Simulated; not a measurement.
Te2Au:

```
Au Te
1.0
     3.59735   -2.20730    0.00000
     3.59735    2.20730    0.00000
    -0.00336    0.00000    5.07030
Au Te
1 2
Direct
  0.00000 0.00000 0.00000
  0.31065 0.31065 0.71167
  0.68935 0.68935 0.28833
```

Base run:

* Program: an electronic-structure code
* Functional: PBEsol
* Potentials or basis: built-in PAW
* Cutoff: 420 eV (not typed: the program's choice for these potentials)
* k mesh: 7 × 7 × 5
* Occupations: fermi-dirac, width 0.05 eV
* Spin: no spin polarisation
* Hubbard terms: Au d U = 1 eV

Its results: band gap on the k mesh none (metal or under the smearing width); pressure -2.2 GPa; largest force 0.156 eV/Å.

Task: The run is repeated on the same cell with these changes: hubbard terms from Au d U = 1 eV to Au d U = 3 eV. What comes out?

Result: Band gap on the k mesh none (metal or under the smearing width); pressure -1.8 GPa; largest force 0.247 eV/Å.

Caveats: U without spin polarisation on a metal has little footing; the PAW data sets come from PBE, with cores solved anew for the run's functional, which leaves a small shift of forces and pressure; the U is typed as a test and isn't derived for this compound; the density of states is complete only up to the lowest level of the last band computed.

Cost: of two timed runs behind this (inputs of 3 atoms), the shorter took 20 s of wall time and the longer 21 s, on 2 threads of Arm Neoverse V2. Launch command: `dft run input.yaml --threads 2 --pin off --max-ram 5632MiB --backend cpu --events-out ev --progress --plain --runs-dir out`. The hosts were shared with other jobs. The program was a development build.
